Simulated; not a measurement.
## LiHO: frozen-core PAW against all-electron methods

```
Li H O
1.0
     3.54600    0.00000    0.00000
     0.00000    3.54600    0.00000
     0.00000    0.00000    4.33400
Li H O
2 2 2
Direct
  0.00000 0.00000 0.00000
  0.50000 0.50000 0.00000
  0.00000 0.50000 0.40720
  0.50000 0.00000 0.59280
  0.00000 0.50000 0.19410
  0.50000 0.00000 0.80590
```

Atom numbers follow the list: Li1, Li2, H3, H4, O5, O6.

The cell comes from COD entry 9008958, which wasn't checked; take it as a given geometry.

All numbers are computed: DFT, PBE, PAW with the program's default frozen-core files, scalar-relativistic; DFT, PBE, all-electron LAPW, scalar-relativistic.

For PAW: a Γ-centred 7×7×6 k mesh, Fermi–Dirac smearing of 0.02 eV, cutoff 420 eV, no spin polarisation. LAPW targets a basis error of 0.5 meV/atom. The runs share mesh, smearing and spin set-up. Plane-wave (PAW) pressures include the program's estimate of the Pulay term.

Stress and pressure are positive in compression.

Levels count from the top of the valence band.

PAW results:

```tsv
quantity	PAW
pressure (GPa)	5.42
stress xx (GPa)	0.78
stress zz (GPa)	14.70
force on H3, z (eV/Å)	2.510
force on O5, z (eV/Å)	-2.469
band gap (eV)	4.301
highest filled level at Γ (eV)	0.000
lowest empty level at Γ (eV)	4.301
highest filled level at R (eV)	-0.601
lowest empty level at R (eV)	7.820
highest filled level at Z (eV)	-0.231
lowest empty level at Z (eV)	5.351
```

What does full-potential LAPW give for the same quantities?


| quantity | LAPW |
| --- | --- |
| pressure (GPa) | 5.37 |
| stress xx (GPa) | 0.73 |
| stress zz (GPa) | 14.63 |
| force on H3, z (eV/Å) | 2.501 |
| force on O5, z (eV/Å) | -2.463 |
| band gap (eV) | 4.303 |
| highest filled level at Γ (eV) | 0.000 |
| lowest empty level at Γ (eV) | 4.303 |
| highest filled level at R (eV) | -0.602 |
| lowest empty level at R (eV) | 7.820 |
| highest filled level at Z (eV) | -0.231 |
| lowest empty level at Z (eV) | 5.349 |

Cost: of two timed runs behind this (inputs of 6 atoms), the shorter took 29 s of wall time and the longer 54 s, on 2 threads (processor not recorded). The program was a development build.
